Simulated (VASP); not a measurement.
# V2O5 (Pmmn) in VASP: single point with PBE+D3(BJ)

Aim: the single point of V2O5 with PBE+D3(BJ).

Everything below comes from runs of VASP 6.6.1. Logs are shortened: lines on timing, memory, paths and dates and some standing lists are left out, and cuts for length are marked.

### Step 1. The crystal as given

Symmetry: Pmmn, No. 59, orthorhombic system. The conventional cell has a = 3.551 Å, b = 11.578 Å, c = 4.397 Å, α = 90.00°, β = 90.00°, γ = 90.00°. Around V (site symmetry m) lie 2 O at 1.58 to 1.78 Å. O (site symmetry m) has 1 V at 1.58 Å as nearest neighbours. Around O (site symmetry m) lie 3 V at 1.88 to 2.04 Å. O (site symmetry mm2) has 2 V at 1.78 Å as nearest neighbours.

### Step 2. Single point, PBE+D3(BJ)

The input, INCAR:

```
PREC     = Accurate       # precision mode
ENCUT    = 520            # plane-wave cutoff, eV
EDIFF    = 1E-7           # SCF threshold, eV
ISMEAR   = 0              # smearing method
SIGMA    = 0.05           # smearing width, eV
LREAL    = F              # projectors in reciprocal space
LASPH    = T              # aspherical terms in the spheres
NELM     = 100            # most SCF steps
ALGO     = Fast           # electronic algorithm
ISIF     = 2              # what is computed and relaxed
LWAVE    = F              # write WAVECAR
LCHARG   = F              # write CHGCAR
GGA      = PE             # functional
IVDW     = 12             # dispersion correction
NBANDS   = 69             # bands
```

The input, KPOINTS:

```
Automatic mesh
0
Gamma
  6 2 4
```

The input, POSCAR:

```
V2O5
1.0
    3.5505555379      0.0000000000      0.0000000000
    0.0000000000     11.5781377770      0.0000000000
    0.0000000000      0.0000000000      4.3968236934
V O
4 10
Direct
    0.0000000000      0.8519901277      0.1130176612
    0.0000000000      0.1480098723      0.1130176612
    0.5000000000      0.3519901277      0.8869823388
    0.5000000000      0.6480098723      0.8869823388
    0.0000000000      0.8552376421      0.4732919258
    0.0000000000      0.1447623579      0.4732919258
    0.5000000000      0.3552376421      0.5267080742
    0.5000000000      0.6447623579      0.5267080742
    0.0000000000      0.6812490919      0.9952217654
    0.0000000000      0.3187509081      0.9952217654
    0.5000000000      0.1812490919      0.0047782346
    0.5000000000      0.8187509081      0.0047782346
    0.0000000000      0.0000000000      1.0030198689
    0.5000000000      0.5000000000     -0.0030198689
```

Potentials or basis: VASP PAW PBE potentials, release 64 (V_sv, O).

Started as:

```sh
cat potpaw_PBE.64/V_sv/POTCAR potpaw_PBE.64/O/POTCAR > POTCAR
mpirun -np 1 vasp_std > vasp.out
```

OUTCAR:

```text
PREC = Accurate
   ENCUT = 520
   EDIFF = 1E-7
   ISMEAR = 0
   LREAL = F
   LASPH = T
   NELM = 100
   ISIF = 2
   GGA = PE
   IVDW = 12
 IVDW          = 12

 ion  position               nearest neighbor table
   1  0.000  0.852  0.113-   5 1.58  13 1.78  12 1.88  12 1.88   9 2.04
   2  0.000  0.148  0.113-   6 1.58  13 1.78  11 1.88  11 1.88  10 2.04
   3  0.500  0.352  0.887-   7 1.58  14 1.78  10 1.88  10 1.88  11 2.04
   4  0.500  0.648  0.887-   8 1.58  14 1.78   9 1.88   9 1.88  12 2.04
   5  0.000  0.855  0.473-   1 1.58
   6  0.000  0.145  0.473-   2 1.58
   7  0.500  0.355  0.527-   3 1.58
   8  0.500  0.645  0.527-   4 1.58
   9  0.000  0.681  0.995-   4 1.88   4 1.88   1 2.04
  10  0.000  0.319  0.995-   3 1.88   3 1.88   2 2.04
  11  0.500  0.181  0.005-   2 1.88   2 1.88   3 2.04
  12  0.500  0.819  0.005-   1 1.88   1 1.88   4 2.04
  13  0.000  0.000  0.003-   1 1.78   2 1.78
  14  0.500  0.500  0.997-   3 1.78   4 1.78

  LATTYP: Found a simple orthorhombic cell.
 ALAT       =     3.5505555379
 B/A-ratio  =     1.2383480969
 C/A-ratio  =     3.2609369586

  Lattice vectors:

 A1 = (  -3.5505555379,   0.0000000000,   0.0000000000)
 A2 = (   0.0000000000,   0.0000000000,   4.3968236934)
 A3 = (   0.0000000000,  11.5781377770,   0.0000000000)

Analysis of symmetry for initial positions (statically):
=====================================================================
 Subroutine PRICEL returns:
 Original cell was already a primitive cell.

 Routine SETGRP: Setting up the symmetry group for a
 simple orthorhombic supercell.

 Subroutine GETGRP returns: Found  8 space group operations
 (whereof  4 operations were pure point group operations)
 out of a pool of  8 trial point group operations.

The static configuration has the point symmetry C_2v.
 The point group associated with its full space group is D_2h.

Analysis of symmetry for dynamics (positions and initial velocities):
=====================================================================
 Subroutine PRICEL returns:
 Original cell was already a primitive cell.

 Routine SETGRP: Setting up the symmetry group for a
 simple orthorhombic supercell.

 Subroutine GETGRP returns: Found  8 space group operations
 (whereof  4 operations were pure point group operations)
 out of a pool of  8 trial point group operations.

The dynamic configuration has the point symmetry C_2v.
[... 139 lines left out ...]
   EFERMI_NEDOS =   21; number of points for ismear=-14 and -15
   IALGO  =     68    algorithm
   IMIX   =      4    mixing-type and parameters
     AMIX     =   0.40;   BMIX     =  1.00
     AMIX_MAG =   1.60;   BMIX_MAG =  1.00
  volume/ion in A,a.u.               =      12.91        87.12
  Fermi-wavevector in a.u.,A,eV,Ry     =   1.395692  2.637475 26.503539  1.947955
  Thomas-Fermi vector in A             =   2.519119
   LORBIT       =      0    0 simple, 1 ext, 2 COOP (PROOUT), +10 PAW based schemes
   GGA     = PE    functional components
   LHFCALC =     F    Hartree Fock is set to
   AEXX    =    0.0000 exact exchange contribution
   IVDW    =    12    specifies the selected vdW correction
   LEPSILON=     F    determine dielectric tensor
   LRPA    =     F    only Hartree local field effects (RPA)
 non-spin polarized calculation
 RMM-DIIS sequential band-by-band and
 Gauss-broadening in eV      SIGMA  =   0.05
  energy-cutoff  :      520.00
  volume of cell :      180.75
 maximum number of plane-waves:      4904
 NGX is ok and might be reduce to    28
   NGX = 13   NGY = 43   NGZ = 17

 number of electron     112.0000013 magnetization

 Free energy of the ion-electron system (eV)
  ---------------------------------------------------
  ext. energy  EPLUGINS =         0.00000000
  ---------------------------------------------------
  free energy    TOTEN  =      -117.48083934 eV

  energy without entropy =     -117.48083934  energy(sigma->0) =     -117.48083934

 E-fermi :   1.1229     XC(G=0):  -9.7032

 val. band max:        0.7731965121   @ k =   0.5000   0.0000   0.5000
 cond. band min:       2.5904800484   @ k =   0.0000   0.0000   0.0000
 fundamental gap:      1.8172835363
 Fermi energy:         1.1229253328

 k-point     1 :       0.0000    0.0000    0.0000
  band No.  band energies     occupation
      1     -63.2195      2.00000
      2     -63.2175      2.00000
      3     -63.2083      2.00000
      4     -63.2063      2.00000
      5     -37.2456      2.00000
      6     -37.2432      2.00000
[... 1693 lines left out ...]
     67       4.9642      0.00000
     68       4.9642      0.00000
 [bands above 68 left out]

------------------------ aborting loop because EDIFF is reached ----------------------------------------

 Edisp (eV)   -2.25589

 E8    (eV) :    -0.8375

  FORCE on cell =-STRESS in cart. coord.  units (eV):
  Direction    XX          YY          ZZ          XY          YZ          ZX
  --------------------------------------------------------------------------------------
  -------------------------------------------------------------------------------------
  Total       0.47659     0.82350     2.82965     0.00000     0.00000     0.00000
  in kB       4.22458     7.29959    25.08240     0.00000     0.00000     0.00000
  external pressure =       12.20 kB  Pullay stress =        0.00 kB

 VOLUME and BASIS-vectors are now :
 -----------------------------------------------------------------------------
  energy-cutoff  :      520.00
  volume of cell :      180.75
      direct lattice vectors                 reciprocal lattice vectors
     3.550555538  0.000000000  0.000000000     0.281646066  0.000000000  0.000000000
     0.000000000 11.578137777  0.000000000     0.000000000  0.086369675  0.000000000
     0.000000000  0.000000000  4.396823693     0.000000000  0.000000000  0.227436911

 POSITION                                       TOTAL-FORCE (eV/Angst)
 -----------------------------------------------------------------------------------
      0.00000      9.86446      0.49692        -0.000000     -0.043753     -0.436033
      0.00000      1.71368      0.49692        -0.000000      0.043753     -0.436033
      1.77528      4.07539      3.89990         0.000000     -0.043753      0.436033
      1.77528      7.50275      3.89990        -0.000000      0.043753      0.436033
      0.00000      9.90206      2.08098        -0.000000      0.009999      0.461672
      0.00000      1.67608      2.08098         0.000000     -0.009999      0.461672
      1.77528      4.11299      2.31584        -0.000000      0.009999     -0.461672
      1.77528      7.46515      2.31584        -0.000000     -0.009999     -0.461672
      0.00000      7.88760      4.37581        -0.000000     -0.016585      0.007327
      0.00000      3.69054      4.37581        -0.000000      0.016585      0.007327
      1.77528      2.09853      0.02101         0.000000     -0.016585     -0.007327
      1.77528      9.47961      0.02101        -0.000000      0.016585     -0.007327
      0.00000      0.00000      0.01328        -0.000000      0.000000     -0.017548
      1.77528      5.78907      4.38355        -0.000000      0.000000      0.017548
 -----------------------------------------------------------------------------------
    total drift:                                0.000000      0.000000      0.000000

  FREE ENERGIE OF THE ION-ELECTRON SYSTEM (eV)
  ---------------------------------------------------
  free  energy   TOTEN  =      -119.7367257539 eV

  energy  without entropy=     -119.7367257539  energy(sigma->0) =     -119.73672575
```

OSZICAR:

```text
N       E                     dE             d eps       ncg     rms          rms(c)
DAV:   1     0.152292634785E+04    0.15229E+04   -0.64279E+04  3440   0.168E+03
DAV:   2     0.554103570079E+02   -0.14675E+04   -0.13956E+04  3472   0.510E+02
DAV:   3    -0.154366258499E+03   -0.20978E+03   -0.20496E+03  3717   0.180E+02
DAV:   4    -0.160582801598E+03   -0.62165E+01   -0.62029E+01  3936   0.338E+01
[... 20 lines left out ...]
RMM:  25    -0.117480841612E+03    0.26362E-05   -0.38977E-05  4789   0.218E-02    0.157E-02
RMM:  26    -0.117480839841E+03    0.17717E-05   -0.22921E-06  3961   0.826E-03    0.945E-03
RMM:  27    -0.117480839536E+03    0.30477E-06   -0.75265E-07  3207   0.355E-03    0.569E-03
RMM:  28    -0.117480839365E+03    0.17065E-06   -0.38174E-07  2899   0.214E-03    0.296E-03
RMM:  29    -0.117480839343E+03    0.22083E-07   -0.96612E-08  2472   0.113E-03
   1 F= -.11973673E+03 E0= -.11973673E+03  d E =-.667092E-24
```

stdout:

```text
POSCAR found type information on POSCAR V O
 POSCAR found :  2 types and      14 ions
 scaLAPACK will be used
 LDA part: xc-table for (Slater+PW92), standard interpolation
 POSCAR, INCAR and KPOINTS ok, starting setup
 FFT: planning ... GRIDC
 FFT: planning ... GRID_SOFT
 FFT: planning ... GRID
 WAVECAR not read
 entering main loop
```

Wall time 6.3 min (1 thread of Intel Xeon Platinum 8488C (Sapphire Rapids), shared host); peak memory 0.42 GiB.

Results:

* Free energy: -119.7367 eV
* Pressure: 1.2 GPa
* Largest force: 0.462 eV/Å
* Band gap on the k mesh: 1.82 eV, indirect (least direct gap 2.08 eV)
* Dispersion energy per atom: -0.161 eV

Forces on the atoms (eV/Å):
```
V    0.000 -0.044 -0.436
V    0.000  0.044 -0.436
V    0.000 -0.044  0.436
V    0.000  0.044  0.436
O    0.000  0.010  0.462
O    0.000 -0.010  0.462
O    0.000  0.010 -0.462
O    0.000 -0.010 -0.462
O    0.000 -0.017  0.007
O    0.000  0.017  0.007
O    0.000 -0.017 -0.007
O    0.000  0.017 -0.007
O    0.000  0.000 -0.018
O    0.000  0.000  0.018
```

Levels at points of the mesh, in eV from the valence-band top:
```csv
k point,band 54,band 55,band 56,band 57,band 58,band 59
"(0.00, 0.00, 0.00)",-0.72,-0.64,-0.58,1.82,1.98,3.25
"(0.50, 0.00, 0.00)",-0.69,-0.56,-0.56,2.32,2.32,3.02
"(0.00, 0.50, 0.00)",-0.73,-0.63,-0.63,1.90,1.90,3.30
"(0.50, 0.50, 0.00)",-0.65,-0.49,-0.49,2.39,2.39,2.99
"(0.00, 0.00, 0.50)",-0.35,-0.26,-0.13,1.95,2.11,3.33
"(0.50, 0.00, 0.50)",-0.15,0.00,0.00,2.36,2.36,3.11
"(0.00, 0.50, 0.50)",-0.50,-0.19,-0.19,2.03,2.03,3.36
"(0.50, 0.50, 0.50)",-0.03,-0.02,-0.02,2.41,2.41,3.07
```
